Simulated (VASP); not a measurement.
# BW2 (P1) in VASP: further runs, part 2 of 2

VASP 6.6.1. The steps go on from the part before.

### Step 3. Single point, PBE (supercell [3, 3, 2], atoms moved at random, drawn with an rms of 0.05 Å)

INCAR reads:

```
  ALGO = Fast
  EDIFF = 1E-5
  ENCUT = 450
  GGA = PE
  ISIF = 2
  ISMEAR = 0
  LASPH = T
  LCHARG = F
  LREAL = Auto
  LWAVE = F
  NELM = 80
  NSIM = 4
  PREC = Accurate
  SIGMA = 0.05
```

KPOINTS reads:

```
k-points
0
Gamma
  2 2 3
```

POSCAR reads:

```
BW2
1.0
   -8.3520000000      8.3520000000      7.1160000000
    8.3520000000     -8.3520000000      7.1160000000
    5.5680000000      5.5680000000     -4.7440000000
W B
72 36
Direct
    0.2791050000      0.2243840000      0.2531440000
    0.2795000000      0.2216670000      0.7489280000
    0.2787450000      0.5562040000      0.2501190000
    0.2781370000      0.5580810000      0.7508690000
    0.2756240000      0.8873940000      0.2475770000
    0.2763880000      0.8901920000      0.7517200000
[... 100 lines left out ...]
    0.7523300000      0.7468340000     -0.0007420000
    0.7475580000      0.7480370000      0.4958240000
```

Potentials or basis: VASP PAW PBE potentials, release 64 (W_sv, B).

The run is started by

```sh
> cat potpaw_PBE.64/W_sv/POTCAR potpaw_PBE.64/B/POTCAR > POTCAR
> mpirun -np 1 vasp_std > vasp.out
```

Results (log left out):

* Free energy: -1200.1938 eV
* Pressure: 6.0 GPa
* Largest force: 1.896 eV/Å
* Band gap on the k mesh: none (metal or under the smearing width)

Forces on the atoms (eV/Å):
```
W   -0.123 -0.590 -0.432
W    0.768 -0.484 -0.452
W    0.030 -0.505 -0.459
W   -0.244 -0.114 -0.145
W    0.810 -0.066 -0.436
W   -0.458 -0.280  0.138
W    0.749  0.259 -0.481
W    0.513 -0.775 -0.731
W    1.477  0.744 -0.349
W    0.208 -0.129 -0.401
W   -1.080  0.663  0.222
W   -0.983 -0.255 -0.742
W    0.410  0.456  0.000
W    0.141  0.401  0.500
W    0.343  0.401 -0.548
W   -0.228 -0.134  0.166
W    0.350 -0.710 -0.329
W    0.480 -0.419  0.249
W   -0.735  0.553 -0.591
W    0.395  0.648  0.558
W   -0.193 -0.250  0.528
W    0.411 -0.431 -0.024
W   -0.286 -0.431  0.484
W    0.167 -0.578  0.012
W    0.139 -0.490 -0.226
W   -0.467  0.262  0.855
W   -0.213 -0.113 -0.463
W   -0.315  0.865  0.806
W   -0.446 -0.102  0.037
W    0.384 -0.289 -0.683
W   -0.256 -0.449  0.135
W    0.338 -0.831  1.247
W   -0.045  0.051  0.699
W   -0.401 -0.014 -0.522
W   -0.018 -0.341 -0.912
W   -0.293  0.183  0.873
W   -0.968  0.274  0.605
W    0.182  0.296 -0.769
W    0.162  0.040  0.318
W   -0.221  0.621 -0.673
W   -0.849  0.975  1.128
W   -0.516 -1.261  0.294
W    0.457 -0.186  0.150
W   -0.219  0.550 -0.227
W    0.068  0.198  0.023
W    0.405  0.198  0.384
W   -0.093  0.437  0.351
W   -0.851  0.029  0.195
W   -0.309  0.238 -0.088
W   -0.001  0.000  0.490
W   -0.622  0.353  0.441
W    0.204 -0.081 -1.039
W    0.764 -0.270  1.477
W   -0.094 -0.838  0.155
W    0.431 -0.074 -0.850
W    0.001 -0.871 -0.406
W    0.289  0.019 -0.018
W   -0.120 -0.174 -0.113
W    1.167 -0.417  0.285
W    0.493 -0.256 -1.012
W    0.042 -0.067  0.243
W   -1.615 -0.290  0.427
W    0.412  0.099  0.551
W   -0.340  0.092 -0.784
W   -0.418  1.473 -0.354
W    0.592 -0.465  0.180
W   -0.035  0.523 -1.822
W   -0.974  0.452  0.102
W    0.837  0.080  0.332
W   -0.857  0.430  0.087
W   -0.103  0.447  0.050
W    0.355  0.215  0.345
B    0.103  0.101  0.133
B   -0.049 -0.063 -0.340
B    0.046 -0.052  0.040
B    0.130  0.446 -0.230
B    0.462  0.535 -0.139
B   -0.394  0.100  0.192
B   -0.163 -0.275  0.461
B   -0.212  0.317 -0.070
B   -0.341 -0.340 -0.065
B    0.381 -0.873  0.136
B    0.560  0.040 -0.080
B    0.147  0.013 -0.162
B    0.110 -0.127  0.145
B    0.272  0.101  0.075
B    0.007 -0.020  0.210
B   -0.276  0.624  0.190
B    0.036  0.521  0.187
B    0.309 -0.407  0.181
B    0.341 -0.056  0.276
B   -1.101  0.437  0.149
B   -0.273 -0.296  0.242
B   -0.331 -0.347  0.059
B    0.129  0.221 -0.135
B   -0.123  0.101 -0.006
B    0.615  0.055  0.020
B   -0.388  0.137 -0.018
B   -0.224 -0.323 -0.100
B   -0.235 -0.649  0.117
B    0.108  0.245  0.325
B    0.593  0.013  0.064
B   -0.090 -0.130 -0.266
B   -0.433  0.095 -0.531
B    0.398  0.097 -0.016
B   -0.060  0.470  0.047
B    0.652 -0.229  0.073
B    0.312  0.023 -0.199
```

Stress tensor (GPa, compression positive):
```
 5.09 -0.10  0.22
-0.10  5.13 -0.09
 0.22 -0.09  7.86
```

Levels at points of the mesh, in eV from the Fermi level:
| k point | band 554 | band 555 | band 556 | band 557 | band 558 | band 559 | band 560 | band 561 |
| --- | --- | --- | --- | --- | --- | --- | --- | --- |
| (0.00, 0.00, 0.00) | -0.26 | -0.23 | -0.23 | -0.18 | -0.09 | -0.07 | -0.01 | 0.02 |
| (0.50, 0.00, 0.00) | -0.20 | -0.17 | -0.16 | 0.09 | 0.11 | 0.14 | 0.15 | 0.19 |
| (0.00, 0.50, 0.00) | -0.20 | -0.18 | -0.16 | 0.09 | 0.10 | 0.14 | 0.15 | 0.21 |
| (0.50, 0.50, 0.00) | -0.09 | -0.05 | -0.04 | -0.03 | 0.00 | 0.00 | 0.03 | 0.04 |

Caveat: forces of over 1 eV/Å show positions far from the minimum, so gaps and moduli don't describe the material at rest.

### Step 4. Single point, PBE (supercell [2, 2, 1], atoms moved at random, drawn with an rms of 0.05 Å)

INCAR reads:

```
ALGO = Fast
EDIFF = 1E-5
ENCUT = 450
GGA = PE
ISIF = 2
ISMEAR = 0
LASPH = T
LCHARG = F
LREAL = Auto
LWAVE = F
NELM = 60
NSIM = 16
PREC = Accurate
SIGMA = 0.05
```

KPOINTS reads:

```
k-points
0
Gamma
  3 3 5
```

POSCAR reads:

```
BW2
1.0
   -5.5680000000      5.5680000000      4.7440000000
    5.5680000000     -5.5680000000      4.7440000000
    2.7840000000      2.7840000000     -2.3720000000
W B
16 8
Direct
    0.4186580000      0.3365760000      0.5062890000
    0.4192500000      0.8325010000      0.4978570000
    0.9181180000      0.3343060000      0.5002380000
    0.9172050000      0.8371210000      0.5017380000
    0.1634370000      0.4118920000      0.1567540000
    0.1645820000      0.9160890000      0.1650410000
    0.6647330000      0.4133190000      0.1560010000
    0.6720690000      0.9178410000      0.1670870000
    0.0789580000      0.1575440000      0.4752150000
    0.0858630000      0.6649500000      0.4988760000
    0.5804100000      0.1699110000      0.5054190000
    0.5884390000      0.6730000000      0.5144910000
    0.3306900000      0.0837450000      0.8267510000
    0.3291330000      0.5827330000      0.8323740000
    0.8317440000      0.0840950000      0.8329220000
    0.8330950000      0.5832560000      0.8391060000
    0.3784150000      0.3776140000      0.0080010000
    0.3753860000      0.8712100000     -0.0004660000
    0.8750040000      0.3802600000     -0.0010380000
    0.8706430000      0.8739530000     -0.0068360000
    0.1226290000      0.1220400000      0.0017610000
    0.1240620000      0.6205410000     -0.0048910000
    0.6218330000      0.1204210000      0.0053610000
    0.6273580000      0.6247450000      0.0079690000
```

The run is started by

```sh
> cat potpaw_PBE.64/W_sv/POTCAR potpaw_PBE.64/B/POTCAR > POTCAR
> mpirun -np 1 vasp_std > vasp.out
```

Results (log left out):

```yaml
Free_energy: -266.6855 eV
Pressure: 5.7 GPa
Largest_force: 1.679 eV/Å
Band_gap_on_the_k_mesh: none (metal or under the smearing width)
```

Forces on the atoms (eV/Å):
```
W    0.293 -0.980 -0.014
W    0.852 -0.830 -0.239
W    0.388 -0.781 -0.410
W   -0.197 -0.040 -0.441
W    0.098 -0.103  0.245
W   -0.866 -0.394  0.084
W    0.525  0.420 -0.200
W    0.038 -0.740 -0.745
W    1.260  1.090  0.165
W    0.011  0.028 -0.005
W   -1.415  0.897  0.107
W   -1.252  0.126 -0.486
W    0.355  1.063 -0.294
W   -0.211  0.902  0.469
W    0.300  0.183  0.338
W   -0.085 -0.013  0.697
B   -0.034 -0.363 -0.054
B    0.391 -0.232  0.369
B   -0.458  0.326 -0.095
B   -0.304  0.415  0.141
B   -0.331 -0.275  0.445
B    0.448 -0.080 -0.004
B    0.047 -0.245  0.047
B    0.147 -0.374 -0.122
```

Stress tensor (GPa, compression positive):
```
 5.10 -0.12  0.12
-0.12  4.63  0.01
 0.12  0.01  7.46
```

Levels at points of the mesh, in eV from the Fermi level:
| k point | band 121 | band 122 | band 123 | band 124 | band 125 | band 126 | band 127 | band 128 |
| --- | --- | --- | --- | --- | --- | --- | --- | --- |
| (0.00, 0.00, 0.00) | -0.50 | -0.10 | 0.23 | 0.28 | 0.31 | 0.32 | 0.44 | 0.54 |

Caveat: forces of over 1 eV/Å show positions far from the minimum, so gaps and moduli don't describe the material at rest.

### Step 5. Summary

```csv
task,cell,k mesh,cutoff (eV),cell repeated,gap on the mesh (eV),pressure (GPa),largest force (eV/Å)
relaxation of the atoms,"atoms relaxed from: supercell [2, 2, 1], atoms moved at random, drawn with an rms of 0.05 Å",3 × 3 × 5,520,2 × 2 × 1,none,5.2,0.01
single point,"supercell [3, 3, 2], atoms moved at random, drawn with an rms of 0.05 Å",2 × 2 × 3,450,3 × 3 × 2,none,6.0,1.90
single point,"supercell [2, 2, 1], atoms moved at random, drawn with an rms of 0.05 Å",3 × 3 × 5,450,2 × 2 × 1,none,5.7,1.68
```

Alike in all rows: level PBE; potentials or basis VASP PAW PBE potentials, release 64 (W_sv, B); no spin polarisation; smearing gaussian 0.05 eV.

Caveats: forces of over 1 eV/Å show positions far from the minimum, so gaps and moduli don't describe the material at rest (some runs).

Total energies depend on the potentials used, so only differences within one code and one set of settings carry meaning.
